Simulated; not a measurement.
Which magnetic order does GdRh (Pm-3m) prefer in this cell?

The source of the geometry is a structure as deposited in COD, repeated to hold the magnetic orders; atoms and cell stay fixed.

The runs share r²SCAN, 6×8×6 k mesh, Fermi–Dirac smearing of 0.03 eV. PAW means the program on its default frozen-core files; LAPW is all-electron LAPW. Site moments are integrated in spheres about the atoms, whose radii differ between the methods.

The reference run was typed so:

```yaml
crystal:
  lattice:
    - [0.0, 3.435, 3.435]
    - [3.435, 0.0, 0.0]
    - [0.0, 3.435, -3.435]
  atoms:
    - { symbol: Gd, position: [0.0, 0.0, 0.0], spin: 7.0 }
    - { symbol: Gd, position: [0.5, 0.0, 0.5], spin: 7.0 }
    - { symbol: Rh, position: [0.5, 0.5, 0.0] }
    - { symbol: Rh, position: [0.0, 0.5, 0.5] }
magnetization:
  spin_polarized: true
kpoints:
  mp_grid: { grid: [6, 8, 6] }
scf:
  occupations: { method: fermi_dirac, width: 0.03 }
hamiltonian:
  xc: r2scan
  pseudopotentials: { kind: paw }
output:
  forces: true
  stress: true
  eigenvalues: true
  populations: true
```

Command: `dft run input.yaml --threads 2 --pin off --max-ram 6144MiB --backend cpu --events-out ev --progress --plain --runs-dir out`

The input for «start Gd1↑ Gd2↓» by LAPW differs from it in these lines, output keys apart:

```diff
-    - { symbol: Gd, position: [0.5, 0.0, 0.5], spin: 7.0 }
+    - { symbol: Gd, position: [0.5, 0.0, 0.5], spin: -7.0 }
-  pseudopotentials: { kind: paw }
+  pseudopotentials: { kind: all_electron, lapw: { basis_error: 0.0005 } }
```

Energies count from the run that starts all moments parallel. Patterns list the atoms that start with 0.5 μB or more.

```json
{"start": "Gd1↑, Gd2↑", "ΔF PAW (meV/atom)": "0.0", "ΔF LAPW (meV/atom)": "0.0", "largest moment, PAW (μB)": "?", "M, PAW (μB/cell)": "13.78", "order at the end, PAW": "kept", "P, PAW (GPa)": "1.2"}
{"start": "Gd1↑, Gd2↓", "ΔF PAW (meV/atom)": "+6.5", "ΔF LAPW (meV/atom)": "+6.9", "largest moment, PAW (μB)": "7.05", "M, PAW (μB/cell)": "0.00", "order at the end, PAW": "kept", "P, PAW (GPa)": "0.9"}
{"start": "no spin polarisation", "ΔF PAW (meV/atom)": "?", "ΔF LAPW (meV/atom)": "–", "largest moment, PAW (μB)": "0.00", "M, PAW (μB/cell)": "0.00", "order at the end, PAW": "–", "P, PAW (GPa)": "-0.7"}
```

**Question.** Give the missing entry: row "no spin polarisation", column "ΔF PAW (meV/atom)".

**Answer.** +4139.4.

**Question.** What belongs in the row "Gd1↑, Gd2↑", column "largest moment, PAW (μB)"?

**Answer.** 7.08.

**Question.** Map the PAW energies of the orders that kept their pattern on E = −Σ J s_i s_j over ordered pairs, with couplings only between Gd atoms 3.44 Å apart. What J follows?

**Answer.** Per Gd atom, ΔE = Σ J·(n_parallel state − n_order), where n is the mean of Σ s_i s_j over a shell: Gd1↑, Gd2↓ has ΔE = +12.9 meV and Δn = 8.0. This gives J(3.44 Å) = +1.62 meV, which fits exactly since there are as many orders as couplings. All other shells are lumped into these numbers, so they are effective couplings.

The lowest of these ends as follows. Site moments (μB): Gd1 7.08, Gd2 7.08, Rh3 -0.41, Rh4 -0.41. Cell moment 13.78 μB. Orders of other supercells weren't tried and can lie lower.

The PAW files were made with PBE; the program remakes their cores once for the run's functional and then keeps them frozen. Without U a semilocal functional puts the f levels too near the Fermi level, which can change moments and the order of magnetic states; site and cell moments are spin moments. Spin–orbit coupling is left out although heavy atoms are present. In at least one run the program's final test of stability wasn't made or came to no verdict. With open f shells a run can end in a state that isn't the lowest. r²SCAN is known to give itinerant transition metals moments and polarisation energies that are too large. These are results for the start and cell typed. The real compound can order otherwise, in a larger cell, or not at all, since semilocal functionals at zero temperature often overstate magnetism.

Timing: 5 timed runs behind this (inputs of 4 atoms) took 16 s to 3 min of wall time each (median 48 s), on 2 threads of Intel Xeon 6975P-C (Granite Rapids). The hosts were shared, so the times are rough. The program was a development build.
